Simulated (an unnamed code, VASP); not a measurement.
**Cross-check of PbSe between VASP and the unnamed code**

Aim: how closely do two programs agree when they are given the same cell, functional and k mesh? The cell is taken from a series of VASP runs on this material, whose earlier steps may have relaxed, scaled or displaced it; both programs get it as it stands.

Calculated with the unnamed code; plane waves, with VASP 6.6.1 beside it; band structure at PBE, spin-orbit coupling and single point at PBE, spin-orbit coupling.

## (1) The structure

It takes space group Fm-3m (No. 225, cubic). The conventional cell has a = 6.121 Å, b = 6.121 Å, c = 6.121 Å, α = 90.00°, β = 90.00°, γ = 90.00°. Nearest to Pb lie 6 Se at 3.06 Å. Se has 6 Pb at 3.06 Å nearest. Farther neighbours and most contacts between anions are not listed.

## (2) the unnamed code: band structure, PBE, spin-orbit coupling

The unnamed code runs on its fully relativistic PAW (standard-fr) files.

Levels along a path test the potential and the projectors away from the mesh points.

input.yaml

```yaml
crystal:
  lattice:
    - [0.0, 3.06065, 3.06065]
    - [3.06065, 0.0, 3.06065]
    - [3.06065, 3.06065, 0.0]
  atoms:
    - { symbol: Pb, position: [0.0, 0.0, 0.0] }
    - { symbol: Se, position: [0.5, 0.5, 0.5] }
hamiltonian:
  xc: pbe
  pseudopotentials: { kind: paw_fr }
magnetization:
  noncollinear: true
  spin_orbit: true
kpoints:
  mp_grid: { grid: [8, 8, 8] }
  band_path:
    path:
      - [0.0, 0.0, 0.0]
      - [0.16667, 0.0, 0.16667]
      - [0.33333, 0.0, 0.33333]
      - [0.5, 0.0, 0.5]
      - [0.5, 0.08333, 0.58333]
      - [0.5, 0.18333, 0.68333]
      - [0.5, 0.25, 0.75]
      - [0.45, 0.3, 0.75]
      - [0.40833, 0.34167, 0.75]
      - [0.35, 0.35, 0.7]
      - [0.225, 0.225, 0.45]
      - [0.075, 0.075, 0.15]
      - [0.03333, 0.03333, 0.03333]
      - [0.23333, 0.23333, 0.23333]
      - [0.4, 0.4, 0.4]
      - [0.5, 0.5, 0.5]
      - [0.51667, 0.46667, 0.51667]
      - [0.55833, 0.38333, 0.55833]
      - [0.60833, 0.28333, 0.60833]
      - [0.60833, 0.25, 0.64167]
      - [0.55833, 0.25, 0.69167]
      - [0.51667, 0.25, 0.73333]
      - [0.5, 0.3, 0.7]
      - [0.5, 0.38333, 0.61667]
      - [0.5, 0.48333, 0.51667]
      - [0.475, 0.475, 0.55]
      - [0.425, 0.425, 0.65]
      - [0.38333, 0.38333, 0.73333]
      - [0.59167, 0.18333, 0.59167]
      - [0.55, 0.1, 0.55]
      - [0.5, 0.0, 0.5]
    npoints: 1
scf:
  occupations: { method: gaussian, width: 0.02 }
  n_extra_bands: 14
output:
  forces: true
  stress: true
  eigenvalues: true
  write_density: true
  write_potential: true
  elf: true
  volumetric_format: npy
```

Run with:

```
> dft run input.yaml --threads 2 --pin off --max-ram 4608MiB --backend cpu --events-out ev --progress --plain --runs-dir out
```

Numbers of over 12 decimals in the logs are rounded to 6 here.

Output:

```text
scf.n_extra_bands = 14 over 30 filled bands (N_el = 30.0): the run solves 44 bands
Engine: dft, x86_64-unknown-linux-gnu
Pseudopotentials: kind: paw_fr
Pseudopotential: Pb, paw_fr, valence charge 14, recommended cutoff 420 eV (normal), Pb.paw#standard-fr
Pseudopotential: Se, paw_fr, valence charge 16, recommended cutoff 420 eV (normal), Se.paw#standard-fr
Functional definition: PBE
  parameter kappa = 0.804
  parameter beta = 0.066725
  exchange = pbe_x(kappa = kappa, mu = beta*pi^2/3)
  correlation = pbe_c(beta = beta)
non-collinear run that drives no moment, with spin-orbit: no starting moment large enough to seed its density (crystal.atoms[].spin), no starting occupations that ask for one, no magnetisation constraint and no magnetic field, so the semilocal B_xc is pinned to zero
Crystal: 2 atoms, lattice volume = 57.342 Å³
Basis set: ecut = 420 eV, 1139 PW (Γ), exchange–correlation on 60×60×60 points (8 copies of the dense FFT grid, shifted against one another)
Bands: 44, of which v1, the nominal top of the filled ones, is band 30 counted from 1 (29 counted from 0)
Symmetry: 48 space group operations + 48 with time reversal
Magnetic group: BNS 225.117 (UNI 1619), of the structure as read, at distance tolerance 3.9e-5 Å
k-points: 29 of 512
Projection manifold: j_resolved (fully-relativistic pseudo-atomic orbitals)
Non-local potential: Pb, projectors of the file, l = 0: 2, l = 1: 4, l = 2: 4, l = 3: 4
Non-local potential: Se, projectors of the file, l = 0: 2, l = 1: 4, l = 2: 6, l = 3: 2
PAW form: soft (Blöchl's): semilocal exchange-correlation on the pseudo side does not see the compensation charge
PAW one-centre angular grid: Pb, 590 points (default); XC on 96 Gauss nodes
PAW one-centre angular grid: Se, 590 points (default); XC on 96 Gauss nodes
Initial density: superposition of atomic densities (chi_scale 0.1, normalization cell, long waves kept (reshape's long-wave potential 0.00 eV rms))
Initial wavefunctions: pseudopotential atomic-orbital guess
Functional: x = pbe(κ = 0.804, μ = 0.219515), c = pbe(β = 0.066725)
SCF iter   1: F=—  HF=-17415.335482 eV  |F-HF|=—  |Δ(HF+E_count)|=         —  Δρ=1.90e-2  dr2=3.02e-1  dr2_m=0.00e0 (ungated)  ethr=3.10e-3  |M|=0.00e0 ∫|m|=0.00e0 μB  |m|>n=0.0e0 m-floor=0.0e0 τ_xc=0.0e0  β_m=0.30  ⟨swp⟩=8.4  Hψ=3247  notcnv=0  defer=46
preconditioner: auto → none  [insulator: Δε(μ)=0.034 eV  Ē_g=17.729 eV  σ=0.020 eV  W_gap=0.78  n_scr=14 (ndim 8)  ℏωp=21.9 eV  f_vac=0.000  D(μ)=0.42/eV (n_scr^D=0)  ε∞_Penn≈2.5]
SCF iter   2: F=—  HF=-17415.276144 eV  |F-HF|=—  |Δ(HF+E_count)|=   5.93e-2  Δρ=1.03e-2  dr2=5.95e-2  dr2_m=0.00e0 (ungated)  ethr=1.01e-3  |M|=0.00e0 ∫|m|=0.00e0 μB  |m|>n=0.0e0 m-floor=0.0e0 τ_xc=0.0e0  β_m=0.40  ⟨swp⟩=2.0  Hψ=858  notcnv=0  defer=204
SCF iter   3: F=—  HF=-17415.273177 eV  |F-HF|=—  |Δ(HF+E_count)|=   2.97e-3  Δρ=4.38e-3  dr2=9.06e-3  dr2_m=0.00e0 (ungated)  ethr=1.98e-4  |M|=0.00e0 ∫|m|=0.00e0 μB  |m|>n=0.0e0 m-floor=0.0e0 τ_xc=0.0e0  β_m=0.54  ⟨swp⟩=2.1  Hψ=657  notcnv=0  defer=204
SCF iter   4: F=—  HF=-17415.274846 eV  |F-HF|=—  |Δ(HF+E_count)|=   1.67e-3  Δρ=6.30e-4  dr2=1.39e-4  dr2_m=0.00e0 (ungated)  ethr=3.02e-5  |M|=0.00e0 ∫|m|=0.00e0 μB  |m|>n=0.0e0 m-floor=0.0e0 τ_xc=0.0e0  β_m=0.59  ⟨swp⟩=2.6  Hψ=785  notcnv=0  defer=204
SCF iter   5: F=—  HF=-17415.274930 eV  |F-HF|=—  |Δ(HF+E_count)|=   8.33e-5  Δρ=1.17e-4  dr2=4.65e-6  dr2_m=0.00e0 (ungated)  ethr=4.63e-7  |M|=0.00e0 ∫|m|=0.00e0 μB  |m|>n=0.0e0 m-floor=0.0e0 τ_xc=0.0e0  β_m=0.66  ⟨swp⟩=2.1  Hψ=713  notcnv=0  defer=204
SCF iter   6: F=—  HF=-17415.274931 eV  |F-HF|=—  |Δ(HF+E_count)|=   1.41e-6  Δρ=3.24e-5  dr2=3.51e-7  dr2_m=0.00e0 (ungated)  ethr=1.55e-8  |M|=0.00e0 ∫|m|=0.00e0 μB  |m|>n=0.0e0 m-floor=0.0e0 τ_xc=0.0e0  β_m=0.68  ⟨swp⟩=2.9  Hψ=951  notcnv=0  defer=204
SCF iter   7: F=-17415.274931 eV  HF=-17415.274931 eV  |F-HF|=7.81e-9  |Δ(HF+E_count)|=   2.48e-7  Δρ=4.52e-6  dr2=6.13e-9  dr2_m=0.00e0 (ungated)  ethr=3.33e-10  |M|=0.00e0 ∫|m|=0.00e0 μB  |m|>n=0.0e0 m-floor=0.0e0 τ_xc=0.0e0  ⟨swp⟩=15.7  Hψ=5140  notcnv=0
SCF 1 converged in 7 iterations: F = -17415.274931 eV  dr2 = 6.13e-9
  greatest PAW one-centre occupation: 0.999 electrons in one spin orbital (limit 2), on the Se atom at site 1 (counted from 0), in its partial waves of l = 2
NSCF: frozen V_eff on 31 k-points
SCF converged after 7 iterations
Magnetization: |M| = 0.0000 μB,  M = (+0.0000, +0.0000, +0.0000) μB
Absolute magnetization: 0.0000 μB (∫|m|)
  site 0: m = (+0.0000, +0.0000, +0.0000) μB, |m| = 0.0000 μB  (R = 1.26 Å)
  site 1: m = (+0.0000, +0.0000, +0.0000) μB, |m| = 0.0000 μB  (R = 1.26 Å)
Free energy (F): -17415.274931 eV
Harris-Foulkes:  -17415.274931 eV  (|F-HF|=7.81e-9)
Internal energy: -17415.274931 eV  (E = F + TS)
E sigma→0 (E₀):  -17415.274931 eV
Fermi energy:    8.920881 eV
--- Per-component energies (eV) ---
  E_band       = -425.561084
  E_kinetic    = 406.951441
  E_local      = -3526.967096  (includes V_loc(G=0)·N_el)
  E_nonlocal   = -244.923336
  E_hartree    = 1642.161095
  E_xc         = -325.691006
  E_vxc        = -231.480004  (∫ρ·V_xc dr)
  E_paw        = -12355.098267  (= ΣΔE_a)
  E_vpaw       = -113.462537  (= ΣTr[D̂ρ^β])
  E_aug_tail   = -0.000504  (compensation charges beyond the density's cutoff)
  E_ewald      = -3011.707258
  E_smearing   = -0.000000  (= −TS)
  E_closure    = -0.000000  (closes the sum)
  Σ components = -17415.274931   (vs F -17415.274931, Δ=0.00e0)
--- Forces (eV/Å), atoms counted from 1 ---
  atom   1  Pb     0.00000000    -0.00000000     0.00000000
  atom   2  Se     0.00000000    -0.00000000    -0.00000000
  max |Σ_I F_I| component: 9.99e-29 eV/Å
--- Stress (GPa, compression-positive) ---
        1.981998       0.000000       0.000000
        0.000000       1.981998       0.000000
       -0.000000      -0.000000       1.981998
  P = ⅓ Tr σ = 1.9820 GPa (19.820 kbar)
--- Band table (eV; the first three rows and the last of 29) ---
  k-point 0: bands = [... 26 lower, 7.2736, 7.2736, 7.2736, 7.2736, 12.0638, 12.0638, 14.4255, 14.4255, ... 10 higher]
  k-point 1: bands = [... 26 lower, 7.3058, 7.3058, 7.4864, 7.4864, 11.5142, 11.5142, 13.2999, 13.2999, ... 10 higher]
  k-point 2: bands = [... 26 lower, 7.4007, 7.4007, 7.9749, 7.9749, 10.4644, 10.4644, 11.8591, 11.8591, ... 10 higher]
  k-point 28: bands = [... 26 lower, 4.8218, 4.8218, 8.1774, 8.1774, 10.6731, 10.6731, 13.8486, 13.8486, ... 10 higher]
```

Wall time 5.8 s (2 threads of Intel Xeon 6975P-C (Granite Rapids), shared host); peak memory 0.59 GiB; 11 s of CPU time.

## (3) VASP: band structure, PBE, spin-orbit coupling

The same cell, functional, mesh and smearing now go to VASP, with its own data sets and cutoff.

Lines of VASP's logs that name or quote its potential files are left out.

INCAR

```
SYSTEM = PbSe
PREC = Accurate
ENCUT = 400
EDIFF = 1E-06
NELM = 100
ISMEAR = 0
SIGMA = 0.02
LREAL = .FALSE.
ALGO = Normal
GGA = PE
LNONCOLLINEAR = .TRUE.
MAGMOM = 0 0 0 0 0 0
NBANDS = 32
GGA_COMPAT = .FALSE.
LASPH = .TRUE.
LSORBIT = .TRUE.
LORBIT = 11
LWAVE = .FALSE.
LCHARG = .FALSE.
KPAR = 4
ISIF = 2
```

POSCAR

```
PbSe
1.0
    0.0000000000      3.0606500000      3.0606500000
    3.0606500000      0.0000000000      3.0606500000
    3.0606500000      3.0606500000      0.0000000000
Pb Se
1 1
Direct
    0.0000000000      0.0000000000      0.0000000000
    0.5000000000      0.5000000000      0.5000000000
```

KPOINTS

```
Automatic mesh
0
Gamma
8 8 8
0 0 0
```

KPOINTS_OPT

```
Line mode
16
Line-mode
Reciprocal
  0.00000000   0.00000000   0.00000000 GAMMA
  0.50000000   0.00000000   0.50000000 X

  0.50000000   0.00000000   0.50000000 X
  0.50000000   0.25000000   0.75000000 W

  0.50000000   0.25000000   0.75000000 W
  0.37500000   0.37500000   0.75000000 K

  0.37500000   0.37500000   0.75000000 K
  0.00000000   0.00000000   0.00000000 GAMMA

  0.00000000   0.00000000   0.00000000 GAMMA
  0.50000000   0.50000000   0.50000000 L

  0.50000000   0.50000000   0.50000000 L
  0.62500000   0.25000000   0.62500000 U

  0.62500000   0.25000000   0.62500000 U
  0.50000000   0.25000000   0.75000000 W

  0.50000000   0.25000000   0.75000000 W
  0.50000000   0.50000000   0.50000000 L

  0.50000000   0.50000000   0.50000000 L
  0.37500000   0.37500000   0.75000000 K

  0.62500000   0.25000000   0.62500000 U
  0.50000000   0.00000000   0.50000000 X
```

The projector-augmented-wave data sets are Pb_d and Se (PBE family, release 64).

Run with:

```
> mpirun -np 4 vasp_ncl
```

Output:

```text
[banner, memory and clock lines left out]
running    4 mpi-ranks, on    1 nodes
 distrk:  each k-point on    1 cores,    4 groups
 distr:  one band on    1 cores,    1 groups

 POSCAR found type information on POSCAR PbSe
 POSCAR found :  2 types and       2 ions
 LDA part: xc-table for (Slater+PW92), standard interpolation
 POSCAR, INCAR and KPOINTS ok, starting setup
 FFT: planning ... GRIDC
 FFT: planning ... GRID_SOFT
 FFT: planning ... GRID
 WAVECAR not read
 entering main loop
       N       E                     dE             d eps       ncg     rms          rms(c)
DAV:   1     0.190278002750E+03    0.19028E+03   -0.78277E+03  1856   0.107E+03
DAV:   2     0.102528703891E+02   -0.18003E+03   -0.17203E+03  1960   0.331E+02
DAV:   3    -0.810989331529E+01   -0.18363E+02   -0.18019E+02  2440   0.126E+02
DAV:   4    -0.881170506933E+01   -0.70181E+00   -0.70098E+00  2144   0.272E+01
DAV:   5    -0.884256408148E+01   -0.30859E-01   -0.30857E-01  2864   0.549E+00    0.269E+00
DAV:   6    -0.859749916035E+01    0.24506E+00   -0.52043E-01  2616   0.609E+00    0.151E+00
DAV:   7    -0.859909111209E+01   -0.15920E-02   -0.11828E-01  2312   0.175E+00    0.916E-01
DAV:   8    -0.860182281107E+01   -0.27317E-02   -0.87568E-03  2280   0.112E+00    0.427E-01
DAV:   9    -0.860219677762E+01   -0.37397E-03   -0.81859E-04  2256   0.257E-01    0.158E-01
DAV:  10    -0.860201707818E+01    0.17970E-03   -0.98619E-04  2616   0.355E-01    0.374E-02
DAV:  11    -0.860207245563E+01   -0.55377E-04   -0.16293E-04  2168   0.880E-02    0.124E-02
DAV:  12    -0.860207817774E+01   -0.57221E-05   -0.19139E-05  2576   0.487E-02    0.645E-03
DAV:  13    -0.860207807185E+01    0.10589E-06   -0.48298E-07  1608   0.674E-03
   1 F= -.86020781E+01 E0= -.86020778E+01  d E =-.561669E-06  mag=     0.0000    -0.0000    -0.0000
 Start KPOINTS_OPT (optional k-point list driver)
k-point batch [1-29\160]
       N       E                     dE             ncg
DAV:   1     0.216974179756E+04   -0.92017E+04     1856
DAV:   2    -0.308589811057E+04   -0.52556E+04     1936
DAV:   3    -0.359838827435E+04   -0.51249E+03     2480
DAV:   4    -0.361583742910E+04   -0.17449E+02     2256
DAV:   5    -0.361661280252E+04   -0.77537E+00     2968
DAV:   6    -0.361661963359E+04   -0.68311E-02     2312
DAV:   7    -0.361661987109E+04   -0.23751E-03     2944
DAV:   8    -0.361661987354E+04   -0.24454E-05     2072
DAV:   9    -0.361661987369E+04   -0.15136E-06     1592
[...]
k-point batch [146-160\160]
       N       E                     dE             ncg
DAV:   1     0.832136068191E+04   -0.73881E+04      960
DAV:   2     0.564750577115E+04   -0.26739E+04      960
DAV:   3     0.539353842540E+04   -0.25397E+03     1288
DAV:   4     0.538477499778E+04   -0.87634E+01     1152
DAV:   5     0.538438009691E+04   -0.39490E+00     1504
DAV:   6     0.538437477078E+04   -0.53261E-02     1200
DAV:   7     0.538437463599E+04   -0.13479E-03     1488
DAV:   8     0.538437463449E+04   -0.15005E-05     1056
DAV:   9     0.538437463442E+04   -0.71118E-07      816
```

From OUTCAR (step 3):

```text
ion  position               nearest neighbor table
   1  0.000  0.000  0.000-   2 3.06   2 3.06   2 3.06   2 3.06   2 3.06   2 3.06
   2  0.500  0.500  0.500-   1 3.06   1 3.06   1 3.06   1 3.06   1 3.06   1 3.06

  LATTYP: Found a face centered cubic cell.
 ALAT       =     6.1213000000

 Subroutine GETGRP returns: Found 48 space group operations
 (whereof 48 operations were pure point group operations)

The static configuration has the point symmetry O_h .

 Found     29 irreducible k-points:

   k-points           NKPTS =     29   k-points in BZ     NKDIM =     29   number of bands    NBANDS=     32

   dimension x,y,z NGX =    28 NGY =   28 NGZ =   28
   dimension x,y,z NGXF=    56 NGYF=   56 NGZF=   56

   ENCUT  =  400.0 eV  29.40 Ry    5.42 a.u.   7.06  7.06  7.06*2*pi/ulx,y,z

   NELECT =      20.0000    total number of electrons

 k-points in reciprocal lattice and weights: Automatic mesh
   0.00000000  0.00000000  0.00000000       0.002
   0.12500000  0.00000000  0.00000000       0.016
   0.25000000  0.00000000  0.00000000       0.016
   0.37500000  0.00000000  0.00000000       0.016
   0.50000000  0.00000000  0.00000000       0.008
   0.12500000  0.12500000  0.00000000       0.012
   0.25000000  0.12500000  0.00000000       0.047
   0.37500000  0.12500000  0.00000000       0.047
   0.50000000  0.12500000  0.00000000       0.047
[...]
-0.37500000  0.50000000  0.12500000       0.023
  -0.25000000  0.50000000  0.25000000       0.012

 average (electrostatic) potential at core
       1 -92.2152       2 -52.9938

 E-fermi :   5.0104

 k-point     1 :       0.0000    0.0000    0.0000
  band No.  band energies     occupation
    ...
     16       2.7015      1.00000
     17       3.3311      1.00000
     18       3.3311      1.00000
     19       3.3311      1.00000
     20       3.3311      1.00000
     21       8.2867      0.00000
     22       8.2867      0.00000
     23      10.4626      0.00000
     24      10.4626      0.00000
     25      10.4626      0.00000
    ...

 k-point     2 :       0.1250    0.0000    0.0000
  band No.  band energies     occupation
    ...
     16       2.8244      1.00000
     17       3.3632      1.00000
     18       3.3632      1.00000
     19       3.5415      1.00000
     20       3.5415      1.00000
     21       7.7092      0.00000
     22       7.7092      0.00000
     23       9.3376      0.00000
     24       9.3376      0.00000
     25       9.6808      0.00000
    ...

 k-point     3 :       0.2500    0.0000    0.0000
  band No.  band energies     occupation
    ...
     16       3.0458      1.00000
     17       3.4581      1.00000
     18       3.4581      1.00000
     19       4.0287      1.00000
     20       4.0287      1.00000
     21       6.6211      0.00000
     22       6.6211      0.00000
     23       7.9073      0.00000
     24       7.9073      0.00000
     25       8.4975      0.00000
    ...

  Total        0.7324250      0.7324250      0.7324250      0.0000000      0.0000000     -0.0000000
  in kB       20.4645743     20.4645743     20.4645743      0.0000000      0.0000000     -0.0000000
  external PRESSURE =      20.4645743 kB  Pullay stress =       0.0000000 kB

  energy-cutoff  :      400.00
  volume of cell :       57.34
      direct lattice vectors                 reciprocal lattice vectors
     0.000000000  3.060650000  3.060650000    -0.163363991  0.163363991  0.163363991
     3.060650000  0.000000000  3.060650000     0.163363991 -0.163363991  0.163363991
     3.060650000  3.060650000  0.000000000     0.163363991  0.163363991 -0.163363991

 POSITION                                       TOTAL-FORCE (eV/Angst)
 -----------------------------------------------------------------------------------
      0.00000      0.00000      0.00000         0.000000      0.000000      0.000000
      3.06065      3.06065      3.06065        -0.000000     -0.000000     -0.000000
 -----------------------------------------------------------------------------------
    total drift:                               -0.000000      0.000000      0.000000

  FREE ENERGIE OF THE ION-ELECTRON SYSTEM (eV)
  ---------------------------------------------------
  free  energy   TOTEN  =        -8.6020780718 eV

  energy  without entropy=       -8.6020775102  energy(sigma->0) =       -8.60207779

 Spin-Orbit-Coupling matrix elements
 Ion:    1  E_soc:     -0.8481867
 Ion:    2  E_soc:     -0.0487491

 total charge
# of ion       s       p       d       tot
------------------------------------------
    1        1.464   0.563   9.841  11.868
    2        1.472   2.319   0.018   3.809
--------------------------------------------------
tot          2.936   2.882   9.859  15.677

 magnetization (x)
# of ion       s       p       d       tot
------------------------------------------
    1       -0.000   0.000   0.000  -0.000
    2        0.000   0.000   0.000   0.000
--------------------------------------------------
tot         -0.000   0.000   0.000  -0.000

 magnetization (y)
# of ion       s       p       d       tot
------------------------------------------
    1       -0.000   0.000   0.000  -0.000
    2        0.000   0.000   0.000   0.000
--------------------------------------------------
tot         -0.000   0.000   0.000  -0.000

 magnetization (z)
# of ion       s       p       d       tot
------------------------------------------
    1        0.000   0.000  -0.000   0.000
    2        0.000   0.000   0.000   0.000
--------------------------------------------------
tot          0.000   0.000  -0.000   0.000

[... 3 further parts left out ...]
```

VASP adds spin-orbit coupling inside the spheres on scalar-relativistic partial waves, which describe the 6p1/2 states imperfectly, so such gaps can be off by a tenth of an eV or more.

(Part 1 of 2 ends here.)

[Lines on the potential files, build, host, timing and source positions are cut from VASP's logs without a mark.]

[Logs are printed without paths, hosts, clocks, repeated set-up lines and the standing remarks that a program may print on its own settings, such as how far it seeks lower states.]

[Hosts, paths, dates, database ids (printed as entryN), source tags and the programs' standing remarks are cut or masked in the printed files.]
